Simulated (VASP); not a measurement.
The system is SnAs.

```
Sn As
1.0
     0.00000    2.84050    2.84050
     2.84050    0.00000    2.84050
     2.84050    2.84050    0.00000
Sn As
1 1
Cartesian
  0.0000 0.0000 0.0000
  2.8405 2.8405 2.8405
```

- Program: VASP 6.6.1
- Task: relaxation of cell and atoms
- Functional: PBEsol
- Potentials or basis: VASP PAW PBE potentials, release 64 (Sn_d, As)
- Cutoff: 520 eV
- k mesh: 12 × 12 × 12
- Occupations: gaussian, width 1 eV
- Spin: no spin polarisation

At the start: pressure 2.4 GPa; volume 22.92 Å³/atom.

**Question.** Where does the relaxation end?

**Answer.** Over 15 steps the energy falls by 5.6 meV/atom and the volume is 23.69 Å³/atom (+3.4 %); space group Fm-3m (No. 225, to 0.05 Å).

Step by step:
| step | energy change (eV) | largest force (eV/Å) | pressure (GPa) | volume (Å³) |
| --- | --- | --- | --- | --- |
| 1 | 0.0000 | 0.0000 | 2.38 | 45.84 |
| 2 | -0.0089 | 0.0000 | -1.00 | 48.14 |
| 3 | -0.0112 | 0.0000 | -0.03 | 47.39 |
| 4 | -0.0112 | 0.0000 | 0.04 | 47.36 |
| 5 | -0.0112 | 0.0000 | 0.05 | 47.36 |
| 6 | -0.0112 | 0.0000 | 0.04 | 47.36 |
| 7 | -0.0112 | 0.0000 | 0.04 | 47.36 |
| 8 | -0.0112 | 0.0000 | 0.04 | 47.36 |
| 9 | -0.0112 | 0.0000 | 0.04 | 47.36 |
| 10 | -0.0112 | 0.0000 | 0.04 | 47.36 |
| 11 | -0.0112 | 0.0000 | 0.04 | 47.36 |
| 12 | -0.0112 | 0.0000 | 0.05 | 47.37 |
| 13 | -0.0112 | 0.0000 | 0.03 | 47.37 |
| 14 | -0.0112 | 0.0000 | 0.02 | 47.37 |
| 15 | -0.0112 | 0.0000 | 0.01 | 47.38 |

Final structure:
```
Sn As
1.0
     0.00000    2.87206    2.87206
     2.87206    0.00000    2.87206
     2.87206    2.87206    0.00000
Sn As
1 1
Direct
  0.00000 0.00000 0.00000
  0.50000 0.50000 0.50000
```

Caveat: the PAW data sets were made with another functional, which shifts forces and pressure a little.

Timing: the PBEsol cell relaxation behind this (2 atoms in its input) needed 3.3 min of wall time on one MPI rank of Intel Xeon Platinum 8488C (Sapphire Rapids). Command: `mpirun -np 1 vasp_std > vasp.out`. The host was shared with other jobs, which can slow a run.
